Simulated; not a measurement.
# EuNiGe3 (I4mm): further runs, part 2 of 3

### 4 Relaxation of cell and atoms, BLYP+D4, collinear spin, ferromagnetic start

Contents of input.yaml:

```yaml
crystal:
  lattice:
    - [-2.16576158, 2.16576158, 4.90647987]
    - [2.16576158, -2.16576158, 4.90647987]
    - [2.16576158, 2.16576158, -4.90647987]
  atoms:
    - { symbol: Eu, position: [0.00163299, 0.00163299, 0.0], spin: 7.0 }
    - { symbol: Ge, position: [0.58318451, 0.58318451, 0.0] }
    - { symbol: Ge, position: [0.74737291, 0.24737291, 0.5] }
    - { symbol: Ge, position: [0.24737291, 0.74737291, 0.5] }
    - { symbol: Ni, position: [0.34593768, 0.34593768, 0.0], spin: 1.0 }
hamiltonian:
  xc: blyp
  pseudopotentials: { kind: paw }
  dispersion: d4
magnetization:
  spin_polarized: true
kpoints:
  mp_grid: { grid: [9, 9, 9] }
scf:
  occupations: { method: fermi_dirac, width: 0.05 }
output:
  forces: true
  stress: true
relax:
  f_tol: 0.01
  max_steps: 40
  cell: { stress_tol: 0.05 }
```

Potentials or basis: built-in PAW.

The run is started by

```console
> dft run input.yaml --threads 2 --pin off --max-ram 5632MiB --backend cpu --events-out ev --progress --plain --runs-dir out
```

Log:

```text
Warning: RAYON_NUM_THREADS=2 ignored (pool sized by the plan → 2); use --threads N
Engine: dft, x86_64-unknown-linux-gnu
Pseudopotentials: kind: paw
Pseudopotential: Eu, paw, valence charge 17, recommended cutoff 420 eV (normal), Eu.paw
Pseudopotential: Ge, paw, valence charge 14, recommended cutoff 420 eV (normal), Ge.paw
Pseudopotential: Ni, paw, valence charge 18, recommended cutoff 420 eV (normal), Ni.paw
Functional definition: BLYP
  parameter beta = 0.0042
  parameter a = 0.04918
  parameter b = 0.132
  parameter c = 0.2533
  parameter d = 0.349
  exchange = b88_x(beta = beta)
  correlation = lyp_c(a = a, b = b, c = c, d = d)
Crystal: 5 atoms, lattice volume = 92.056 Å³
Basis set: ecut = 420 eV, 1761 PW (Γ), exchange–correlation on 80×80×80 points (8 copies of the dense FFT grid, shifted against one another)
Bands: 51, of which v1, the nominal top of the filled ones, is band 39 counted from 1 (38 counted from 0)
Symmetry: 8 space group operations
Space group: I4mm (ITA 107), of the structure as read, at distance tolerance 4.5e-5 Å
Magnetic group: BNS 107.227 (UNI 887), of the structure as read, at distance tolerance 4.5e-5 Å
k-points: 75 of 729 (time reversal used)
Non-local potential: Eu, projectors of the file, l = 0: 3, l = 1: 2, l = 2: 2, l = 3: 3
Non-local potential: Ge, projectors of the file, l = 0: 2, l = 1: 2, l = 2: 3, l = 3: 1
Non-local potential: Ni, projectors of the file, l = 0: 3, l = 1: 2, l = 2: 3, l = 3: 1
PAW form: soft (Blöchl's): semilocal exchange-correlation on the pseudo side does not see the compensation charge
PAW frozen core: Eu, regenerated for the run's functional, and the local potential with it (the file was generated under x = pbe(κ = 0.804, μ = 0.2195149727645171), c = pbe(β = 0.06672455060314922))
PAW frozen core: Ge, regenerated for the run's functional, and the local potential with it (the file was generated under x = pbe(κ = 0.804, μ = 0.2195149727645171), c = pbe(β = 0.06672455060314922))
PAW frozen core: Ni, regenerated for the run's functional, and the local potential with it (the file was generated under x = pbe(κ = 0.804, μ = 0.2195149727645171), c = pbe(β = 0.06672455060314922))
PAW one-centre angular grid: Eu, 590 points (default); XC on 64 Gauss nodes
PAW one-centre angular grid: Ge, 590 points (default); XC on 64 Gauss nodes
PAW one-centre angular grid: Ni, 590 points (default); XC on 64 Gauss nodes
Initial density: superposition of atomic densities (chi_scale 0.1, normalization cell)
Starting moments: Σ|m| = 8 μB on 2 of 5 sites
Initial wavefunctions: pseudopotential atomic-orbital guess
Functional: x = b88, c = lyp
iter 1 solved again at ethr=1.33e-3 eV; its pass at ethr=3.10e-3 eV (dr2=1.02e0 eV) is discarded
SCF iter   1: F=—  HF=-27553.832656 eV  |F-HF|=—  |Δ(HF+E_count)|=         —  Δρ=2.97e-2 (↑2.97e-2 ↓2.85e-2)  dr2=1.04e0  dr2_m=5.56e-1  M=6.919 μB ∫|m|=7.261 μB  β_m=0.30  ethr=1.33e-3  ⟨swp⟩=1.1  Hψ=35121  notcnv=0
Mixer restart at iter 1: flushing history
preconditioner: auto → Kerker (q_TF=auto, 2.648 Å⁻¹)  [metal: Δε(μ)=0.009 eV  Ē_g=17.689 eV  σ=0.050 eV  W_gap=0.04  n_scr=32 (ndim 8)  ℏωp=31.7 eV  f_vac=0.000  D(μ)=5.07/eV (n_scr^D=36)]
spin=Collinear: Kerker preconditioning applied to the charge; magnetization (m = ρ↑ − ρ↓) channel mixes plain (no charge-response kernel on spin).
SCF iter   2: F=—  HF=-27554.682784 eV  |F-HF|=—  |Δ(HF+E_count)|=   8.50e-1  Δρ=3.25e-2 (↑1.96e-2 ↓3.25e-2)  dr2=1.32e0  dr2_m=4.28e-1  M=6.844 μB ∫|m|=7.159 μB  β_m=0.65  ethr=1.33e-3  ⟨swp⟩=2.5  Hψ=10218  notcnv=0  defer=1
[... 93 lines left out ...]
SCF iter   5: F=—  HF=-27556.765543 eV  |F-HF|=—  |Δ(HF+E_count)|=   1.14e-7  Δρ=7.51e-6 (↑7.51e-6 ↓6.36e-6)  dr2=1.29e-7  dr2_m=4.08e-9  M=6.764 μB ∫|m|=6.950 μB  β_m=0.79  ethr=1.44e-10  ⟨swp⟩=2.0  Hψ=8295  notcnv=0
SCF iter   6: F=—  HF=-27556.765543 eV  |F-HF|=—  |Δ(HF+E_count)|=   1.10e-7  Δρ=7.05e-6 (↑7.05e-6 ↓6.88e-6)  dr2=1.48e-7  dr2_m=5.80e-10  M=6.764 μB ∫|m|=6.950 μB  β_m=0.74  ethr=1.44e-10  ⟨swp⟩=2.0  Hψ=8836  notcnv=0
SCF iter   7: F=—  HF=-27556.765543 eV  |F-HF|=—  |Δ(HF+E_count)|=   1.15e-8  Δρ=3.69e-6 (↑3.69e-6 ↓3.03e-6)  dr2=4.26e-8  dr2_m=9.16e-10  M=6.763 μB ∫|m|=6.950 μB  β_m=0.73  ethr=1.44e-10  ⟨swp⟩=2.0  Hψ=9096  notcnv=0
SCF iter   8: F=—  HF=-27556.765543 eV  |F-HF|=—  |Δ(HF+E_count)|=   3.18e-8  Δρ=1.50e-6 (↑1.50e-6 ↓1.47e-6)  dr2=8.39e-9  dr2_m=2.39e-11  M=6.763 μB ∫|m|=6.950 μB  β_m=0.70  ethr=5.53e-11  ⟨swp⟩=2.0  Hψ=9900  notcnv=0
SCF iter   9: F=—  HF=-27556.765543 eV  |F-HF|=—  |Δ(HF+E_count)|=   5.06e-9  Δρ=6.28e-7 (↑6.28e-7 ↓6.27e-7)  dr2=1.60e-9  dr2_m=6.61e-12  M=6.763 μB ∫|m|=6.950 μB  β_m=0.85  ethr=1.09e-11  ⟨swp⟩=2.1  Hψ=10077  notcnv=0
SCF iter  10: F=—  HF=-27556.765550 eV  |F-HF|=—  |Δ(HF+E_count)|=   6.87e-6  Δρ=3.85e-7 (↑3.85e-7 ↓2.66e-7)  dr2=2.63e-10  dr2_m=2.48e-11  M=6.763 μB ∫|m|=6.950 μB  β_m=0.92  ethr=2.07e-12  ⟨swp⟩=2.7  Hψ=13722  notcnv=0
SCF iter  11: F=—  HF=-27556.765550 eV  |F-HF|=—  |Δ(HF+E_count)|=   1.05e-9  Δρ=1.91e-7 (↑1.91e-7 ↓1.36e-7)  dr2=8.14e-11  dr2_m=4.35e-12  M=6.763 μB ∫|m|=6.950 μB  β_m=0.96  ethr=1.00e-12  ⟨swp⟩=2.0  Hψ=10442  notcnv=0
SCF iter  12: F=—  HF=-27556.765550 eV  |F-HF|=—  |Δ(HF+E_count)|=  1.02e-10  Δρ=2.41e-8 (↑2.39e-8 ↓2.41e-8)  dr2=2.45e-12  dr2_m=5.64e-14  M=6.763 μB ∫|m|=6.950 μB  β_m=0.98  ethr=1.00e-12  ⟨swp⟩=2.0  Hψ=9211  notcnv=0
SCF iter  13: F=-27556.765550 eV  HF=-27556.765550 eV  |F-HF|=7.28e-12  |Δ(HF+E_count)|=    0.00e0  Δρ=9.04e-8 (↑9.04e-8 ↓3.01e-8)  dr2=1.08e-11  dr2_m=1.54e-12  M=6.763 μB ∫|m|=6.950 μB  ethr=1.00e-12  ⟨swp⟩=2.8  Hψ=21817  notcnv=0
SCF 6 converged in 13 iterations: F = -27556.765550 eV  dr2 = 1.08e-11
relax step   6: F+E_penalty+E_count = -27556.76554992 eV  Δ(F+E_penalty+E_count) = -9.713e-4 eV  max|allowed force component| = 1.153e-3 eV/Å  Δτ_max = 0.0000 Å  P = +0.003 GPa  Ω = 94.400 Å³  stress off target by 6.90e-3 GPa  SCF on the basis re-selected at this cell (its energy is not comparable with the rows above)  (13 SCF iters)
basis re-selected at this cell: Δ(F+E_penalty+E_count) = -9.713e-4 eV, ΔP = +0.002 GPa vs the last step (what re-selecting the basis moved, of the pressure what is left beyond the Pulay correction that the steps carried, after the strain that the cell walked since its last selection, with what the two solves' SCF thresholds leave and, on support functions, any second-order correction that the steps lacked; it is no measure of the basis error at this ecutwfc). This SCF's stress stands 6.90e-3 GPa from its target on what of the cell is left free (relax.cell.stress_tol is 5.00e-2 GPa) and its largest allowed force component is 1.15e-3 eV/Å (relax.f_tol is 1.00e-2 eV/Å): within both
SCF converged after 13 iterations
Magnetization: 6.7635 μB (41.8817 up, 35.1183 down)
Absolute magnetization: 6.9525 μB (∫|ρ↑−ρ↓|, with the PAW one-centre terms)
Spin contamination: 0.1375 ħ² per cell (⟨S²⟩ above its minimum at these occupations)
Per-site moments (μB) at R_I (Å): [(6.709429260545064, 1.3147623790884282), (-0.009772094069784751, 0.9612838480712587), (-0.012156372487401285, 0.9867059228763198), (-0.012156372487401286, 0.9867059228763198), (-0.02008929714708647, 0.9612838480712587)]
Free energy (F): -27556.765550 eV
Harris-Foulkes:  -27556.765550 eV  (|F-HF|=7.28e-12)
Internal energy: -27556.743188 eV  (E = F + TS)
E sigma→0 (E₀):  -27556.754369 eV
Entropy (-TS):   -0.022362 eV (-4.472 meV/atom)
Fermi energy:    13.462140 eV
--- Per-component energies (eV) ---
  E_band       = -585.092700
  E_kinetic    = 978.675310
  E_local      = -12695.793301  (includes V_loc(G=0)·N_el)
  E_nonlocal   = 2337.158813
  E_hartree    = 5483.808160
  E_xc         = -485.547422
  E_vxc        = -501.027518  (∫ρ·V_xc dr)
  E_paw        = -14141.217905  (= ΣΔE_a)
  E_vpaw       = -1671.723537  (= ΣTr[D̂ρ^β])
  E_aug_tail   = 0.001269  (compensation charges beyond the density's cutoff)
  E_ewald      = -9030.884295
  E_disp       = -3.427662  (pairwise vdW)
  E_core_change = 0.483844  (= ΣΔE_core)
  E_smearing   = -0.022362  (= −TS)
  E_closure    = 0.000000  (closes the sum)
  Σ components = -27556.765550   (vs F -27556.765550, Δ=0.00e0)
--- Forces (eV/Å), atoms counted from 1 ---
  atom   1  Eu     0.00000000     0.00000000     0.00003978
  atom   2  Ge     0.00000000     0.00000000     0.00115288
  atom   3  Ge     0.00000000    -0.00000000    -0.00017686
  atom   4  Ge    -0.00000000     0.00000000    -0.00017686
  atom   5  Ni     0.00000000    -0.00000000    -0.00083880
  max |Σ_I F_I| component: 1.36e-7 eV/Å
--- Stress (GPa, compression-positive) ---
        0.001684       0.000000       0.000000
        0.000000       0.001684       0.000000
        0.000000       0.000000       0.006897
  P = ⅓ Tr σ = 0.0034 GPa (0.034 kbar)
--- Relaxed structure (5 steps of the walk, 5 accepted, 1 SCFs on fresh bases) ---
  F+E_penalty+E_count = -27556.76554992 eV   max|allowed force component| = 1.153e-3 eV/Å   (the final SCF, on the basis selected at the relaxed cell)
  cell:  # Å, volume = 94.4002 Å³
    - [-2.184646691840208, 2.184646691840208, 4.944821601098672]
    - [2.184646691840208, -2.184646691840208, 4.944821601098672]
    - [2.184646691840208, 2.184646691840208, -4.944821601098672]
  atoms:
    - { symbol: Eu, position: [0.002524015357865055, 0.002524015357865055, 8.812739708001581e-35] }
    - { symbol: Ge, position: [0.5817266346313695, 0.5817266346313695, 1.1026862683346156e-33] }
    - { symbol: Ge, position: [0.7475813299693235, 0.2475813299693235, 0.49999999999999994] }
    - { symbol: Ge, position: [0.2475813299693235, 0.7475813299693235, 0.49999999999999994] }
    - { symbol: Ni, position: [0.34608769007211837, 0.34608769007211837, -1.0352323108921515e-33] }
```

Wall time 2.4 min (2 threads of Intel Xeon 6975P-C (Granite Rapids), shared host); peak memory 0.82 GiB.

Results:

| Item | Value |
| --- | --- |
| Free energy | -27556.7655 eV |
| Relaxed volume | 18.88 Å³/atom |
| Relaxed cell | a = 5.831 Å, b = 5.831 Å, c = 5.831 Å, α = 135.99°, β = 135.99°, γ = 63.99° |
| Space group after relaxing (to 0.05 Å) | I4mm (No. 107) |
| Energy gained by relaxing | 3.2 meV/atom |
| Ionic steps | 6 |
| Pressure after relaxing | 0.0 GPa |
| Net moment | 6.76 μB per cell |
| Absolute moment | 6.95 μB per cell |
| Site moments | Eu +6.71; Ge -0.01; Ni -0.02 μB |

Step by step:
```csv
step,energy change (eV),largest force (eV/Å),volume (Å³)
1,0.0000,0.1523,92.06
2,-0.0142,0.0669,94.26
3,-0.0147,0.0352,94.39
4,-0.0148,0.0101,94.40
5,-0.0148,0.0012,94.40
6,-0.0158,0.0012,94.40
```

Final structure:
```yaml
crystal:
  lattice:
    - [-2.18465, 2.18465, 4.94482]
    - [2.18465, -2.18465, 4.94482]
    - [2.18465, 2.18465, -4.94482]
  atoms:
    - { symbol: Eu, position: [0.00252, 0.00252, 0.00000] }
    - { symbol: Ge, position: [0.58173, 0.58173, 0.00000] }
    - { symbol: Ge, position: [0.74758, 0.24758, 0.50000] }
    - { symbol: Ge, position: [0.24758, 0.74758, 0.50000] }
    - { symbol: Ni, position: [0.34609, 0.34609, 0.00000] }
```

Caveat: the plane-wave basis is chosen anew once the cell has moved, so the energies of steps on either side of that aren't comparable; spin-orbit coupling is left out, which moves the levels of the heavy elements; without U or exact exchange the f levels are misplaced, which can close gaps and shift moments and volumes; the PAW data sets come from PBE, with cores solved anew for the run's functional, which leaves a small shift of forces and pressure.

(Continued in part 3 of 3.)
